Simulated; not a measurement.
Wanted: the native input for a run.

| Item | Value |
| --- | --- |
| Task | single point |
| Functional | PBE |
| Potentials or basis | all-electron LAPW, scalar-relativistic |
| Cutoff | 262 eV (chosen from the basis error) |
| Basis error allowed | 0.001 eV/atom |
| k mesh | 9 × 9 × 8 |
| Occupations | fermi-dirac, width 0.05 eV |
| Spin | collinear spin, ferromagnetic start |
| Starting moments | [0.0, 4.0] μB |

MnPd:

```xyz
2
Lattice="2.8770 0.0000 0.0000 0.0000 2.8770 0.0000 0.0000 0.0000 3.5850" Properties=species:S:1:pos:R:3 pbc="T T T"
Pd    1.4385    1.4385    1.7925
Mn    0.0000    0.0000    0.0000
```

The input as run:

input.yaml

```yaml
crystal:
  lattice:
    - [2.877, 0.0, 0.0]
    - [0.0, 2.877, 0.0]
    - [0.0, 0.0, 3.585]
  atoms:
    - { symbol: Pd, position: [0.5, 0.5, 0.5] }
    - { symbol: Mn, position: [0.0, 0.0, 0.0], spin: 4.0 }
kpoints:
  mp_grid: { grid: [9, 9, 8] }
scf:
  occupations: { method: fermi_dirac, width: 0.05 }
hamiltonian:
  xc: pbe
  pseudopotentials: { kind: all_electron, lapw: { basis_error: 0.001 } }
magnetization:
  spin_polarized: true
output:
  forces: true
  stress: true
  eigenvalues: true
  populations: true
```

Potentials or basis: all-electron LAPW, scalar-relativistic.

Command:

```console
$ dft run input.yaml --threads 2 --pin off --max-ram 6144MiB --backend cpu --events-out ev --progress --plain --runs-dir out
```

It gave:

* Pressure: 3.0 GPa
* Band gap on the k mesh: none (metal or under the smearing width)
* Net moment: 4.38 μB per cell
* Absolute moment: 4.47 μB per cell
* Site moments: Pd +0.35; Mn +3.98 μB

It took 27 s on 2 threads of Arm Neoverse V2 (shared host), peak memory 0.62 GiB.
